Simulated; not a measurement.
Axial (c/a) deformation path in HF

Level of theory: DFT LDA, scalar-relativistic, plane waves, PAW. Cutoff 420 eV, Γ-centred 10×10×6 k-points, Gaussian smearing of 0.05 eV. No spin polarisation. Energies are free energies at this smearing, counted from the undisturbed cell; pressure is positive in compression.

The undisturbed cell (as given, not relaxed at this level; it stands at -3.0 GPa, and it needn't be the usual structure):

```
CELL_PARAMETERS angstrom
1.66877 -2.23199 0.00000
1.66877 2.23199 0.00000
0.00000 0.00000 5.18096
ATOMIC_POSITIONS crystal
H 0.55223 0.44777 0.45576
H 0.44777 0.55223 0.95576
F 0.74691 0.25309 0.38224
F 0.25309 0.74691 0.88224
```

The cell holds molecules and no dispersion correction was added, so their binding is poorly described.

At fixed volume and fractional coordinates, lengths along (0.000, 0.000, 1.000) are scaled against those across it; ρ is that ratio over its starting value.

```tsv
ρ	ΔE (meV/atom)	pressure (GPa)	gap on the mesh (eV)
0.800	54.2	-8.2	5.83
0.850	31.5	-6.9	6.04
0.920	11.0	-5.1	6.25
0.960	4.1	-4.1	6.34
1.000	0.0	-3.0	6.41
1.050	?	-1.8	?
1.100	-0.2	?	?
1.200	10.1	1.9	6.54
1.300	28.1	4.2	6.49
```

Task: Give the withheld values.

Result: ΔE (meV/atom) at ρ = 1.050: -1.7; gap on the mesh (eV) at ρ = 1.050: 6.47; pressure (GPa) at ρ = 1.100: -0.5; gap on the mesh (eV) at ρ = 1.100: 6.52.

Run times: 9 of the runs behind this (LDA single point; inputs of 4 atoms) needed 3.5 to 4.1 s of wall time each (median 3.7 s), on one thread (processor not recorded). The program was a development build.
